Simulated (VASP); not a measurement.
Crystal: NiH.

```
Ni H
1.0
     0.00000    1.86099    1.86099
     1.86099    0.00000    1.86099
     1.86099    1.86099    0.00000
Ni H
1 1
Direct
  0.00000 0.00000 0.00000
  0.50000 0.50000 0.50000
```

The cell comes from a database or a generator and needn't be the stable form of this composition.

* Program: VASP 6.6.1
* Task: relaxation of cell and atoms
* Functional: LDA
* Potentials or basis: VASP PAW LDA potentials, release 64 (Ni, H)
* Cutoff: 600 eV
* k mesh: 20 × 20 × 20
* Occupations: gaussian, width 0.1 eV
* Spin: no spin polarisation

At the start: pressure -14.5 GPa; volume 6.45 Å³/atom.

Problem. Where does the relaxation end?

Solution. Over 3 steps the energy falls by 21.1 meV/atom and the volume is 6.01 Å³/atom (-6.8 %); space group Fm-3m (No. 225, to 0.05 Å).

Step by step:
| step | energy change (eV) | largest force (eV/Å) | pressure (GPa) | volume (Å³) |
| --- | --- | --- | --- | --- |
| 1 | 0.0000 | 0.0000 | -14.50 | 12.89 |
| 2 | -0.0400 | 0.0000 | 3.88 | 11.83 |
| 3 | -0.0422 | 0.0000 | 0.07 | 12.02 |

Final structure:
```
CELL_PARAMETERS angstrom
0.00000 1.81789 1.81789
1.81789 0.00000 1.81789
1.81789 1.81789 0.00000
ATOMIC_POSITIONS crystal
Ni 0.00000 0.00000 0.00000
H 0.50000 0.50000 0.50000
```

The LDA cell relaxation behind this (2 atoms in its input) took 23 s on one MPI rank of Intel Xeon 6975P-C (Granite Rapids). Command: `mpirun -np 1 vasp_std > vasp.out`. The host was shared with other jobs.
